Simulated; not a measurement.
Runs of the program on NaBi. The structure is tetragonal, space group P4/mmm (No. 123). The conventional cell has a = 3.405 Å, b = 3.405 Å, c = 4.867 Å, α = 90.00°, β = 90.00°, γ = 90.00°. Around Bi (site symmetry 4/mmm) lie 4 Bi at 3.41 Å and 8 Na at 3.42 Å. Na (site symmetry 4/mmm) has 4 Na at 3.41 Å and 8 Bi at 3.42 Å as nearest neighbours. The cell is a database's computed one.

```tsv
task	level	potentials or basis	spin	cell	k mesh	cutoff (eV)	smearing	gap on the mesh (eV)	pressure (GPa)
single point	PBE	all-electron LAPW, scalar-relativistic	off	as given	8 × 8 × 6	163	gaussian 0.021 eV	none	0.9
single point	PBEsol	all-electron LAPW, scalar-relativistic	off	as given	8 × 8 × 6	163	gaussian 0.1 eV	none	-0.6
single point	PBE	all-electron LAPW, scalar-relativistic	off	as given	8 × 8 × 6	163	gaussian 0.028 eV	none	0.9
single point	PBE	all-electron LAPW, scalar-relativistic	off	as given	8 × 8 × 6	163	gaussian 0.015 eV	none	0.9
band structure	PBE	all-electron LAPW, relativistic spinors	SOC, no magnetisation	as given	6 × 6 × 5	163	fermi-dirac 0.05 eV	-	(a)
relaxation of cell and atoms	BLYP+D3(BJ)	all-electron LAPW, scalar-relativistic	off	relaxed	8 × 8 × 6	-	fermi-dirac 0.05 eV	-	0.0
```

Alike in all rows: basis error allowed 0.001 eV/atom.

**Question.** Fill in the values left out.

**Answer.** (a) 1.6.

Caveats: spin-orbit coupling is left out, which moves the levels of the heavy elements (some runs); the k mesh is thin for a metal, which can move the energy by tens of meV per atom (some runs).

A k mesh can miss the band edges, and rows without SOC leave out spin-orbit coupling on Bi.

A gap of «none» marks a metal or a gap under the smearing width.

Wall time of the runs with 2 atoms in the input: PBE single point (3 runs), 27 to 32 s each; PBEsol single point, 30 s; BLYP+D3(BJ) cell relaxation, 88 s; PBE band structure with spin-orbit coupling, 2.5 min. They ran on one thread of Intel Xeon at 2.5 GHz (Skylake/Cascade Lake). Launch command: `dft run input.yaml --threads 1 --pin off --max-ram 3072MiB --backend cpu --events-out ev --progress --plain --runs-dir out`. This isn't a like-for-like benchmark. The hosts were shared, and the program was a development build.
